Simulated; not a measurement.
The system is LaTe.

```
CELL_PARAMETERS angstrom
0.00000 3.21800 3.21800
3.21800 0.00000 3.21800
3.21800 3.21800 0.00000
ATOMIC_POSITIONS crystal
La 0.00000 0.00000 0.00000
Te 0.50000 0.50000 0.50000
```

```yaml
Program: an electronic-structure code
Task: relaxation of cell and atoms
Functional: revPBE
Dispersion: D3(BJ)
Potentials_or_basis: built-in PAW
Cutoff: "420 eV (not typed: the program's choice for these potentials)"
k_mesh: 7 × 7 × 7
Occupations: fermi-dirac, width 0.05 eV
Spin: no spin polarisation
```

At the start: volume 33.32 Å³/atom.

**Question.** How do energy, volume and symmetry change on relaxing?

**Answer.** It ends after 5 steps and the volume is 32.38 Å³/atom (-2.8 %); space group Fm-3m (No. 225, to 0.05 Å).

The path:
```csv
step,energy change (eV),largest force (eV/Å),volume (Å³)
1,0.0000,0.0000,66.65
2,-0.0048,0.0000,63.42
3,-0.0102,0.0000,64.83
4,-0.0102,0.0000,64.76
5,-0.0100,0.0000,64.76
```

Final structure:
```
La Te
1.0
     0.00000    3.18729    3.18729
     3.18729    0.00000    3.18729
     3.18729    3.18729    0.00000
La Te
1 1
Direct
  0.00000 0.00000 0.00000
  0.50000 0.50000 0.50000
```

Caveat: the plane-wave basis is chosen anew once the cell has moved, so the energies of steps on either side of that aren't comparable; pairwise dispersion overbinds metals, which lowers pressure and volume; the PAW data sets come from PBE, with cores solved anew for the run's functional, which leaves a small shift of forces and pressure.

Cost: the revPBE+D3(BJ) cell relaxation behind this (2 atoms in its input) needed 4.3 s of wall time on 2 threads of Arm Neoverse V2, with a peak memory of 0.35 GiB. The command was `dft run input.yaml --threads 2 --pin off --max-ram 5632MiB --backend cpu --events-out ev --progress --plain --runs-dir out`. The host was shared, and the program was a development build.
